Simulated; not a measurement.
Crystal: LiO.

```
O Li
1.0
     2.53812    0.00000    0.00000
     0.00000    2.53812    0.00000
     0.00000    0.00000    2.53812
O Li
1 1
Cartesian
  0.0000 0.0000 0.0000
  1.2691 1.2691 1.2691
```

The cell comes from a database or a generator and needn't be the stable form of this composition.

- Program: an electronic-structure code
- Task: relaxation of cell and atoms
- Functional: PBE0
- Potentials or basis: built-in PAW
- Cutoff: 420 eV (not typed: the program's choice for these potentials)
- k mesh: 5 × 5 × 5
- Occupations: fermi-dirac, width 0.05 eV
- Spin: no spin polarisation

At the start: volume 8.18 Å³/atom.

**Question.** How do energy, volume and symmetry change on relaxing?

**Answer.** It ends after 7 steps and the volume is 7.21 Å³/atom (-11.9 %); space group Pm-3m (No. 221, to 0.05 Å).

The path:
```
step  energy change (eV)  largest force (eV/Å)  volume (Å³)
   1              0.0000                0.0000        16.35
   2             -0.0484                0.0000        15.50
   3             -0.0737                0.0000        14.31
   4             -0.0737                0.0000        14.49
   5             -0.0710                0.0000        14.49
   6             -0.0713                0.0000        14.41
   7             -0.0709                0.0000        14.41
```

Final structure:
```
CELL_PARAMETERS angstrom
2.43359 0.00000 0.00000
0.00000 2.43359 0.00000
0.00000 0.00000 2.43359
ATOMIC_POSITIONS crystal
O 0.00000 0.00000 0.00000
Li 0.50000 0.50000 0.50000
```

Caveat: the k mesh is coarse (spacing up to 0.50 Å⁻¹), so the values aren't converged, least of all with exact exchange; the plane-wave basis is chosen anew once the cell has moved, so the energies of steps on either side of that aren't comparable; the pressure holds a Pulay correction of +0.5 GPa for the finite cutoff; an odd number of electrons without spin polarisation forces a metal; a magnetic or distorted state may lie lower; the PAW data sets come from PBE, with cores solved anew for the run's functional, which leaves a small shift of forces and pressure.

Time and hardware: a run of the PBE0 cell relaxation behind this (2 atoms in its input) took 15 s (wall time) on 2 threads of Arm Neoverse V2, with a peak memory of 0.44 GiB. Command: `dft run input.yaml --threads 2 --pin off --max-ram 5632MiB --backend cpu --events-out ev --progress --plain --runs-dir out`. The host was shared, so the time is rough. The program was a development build.
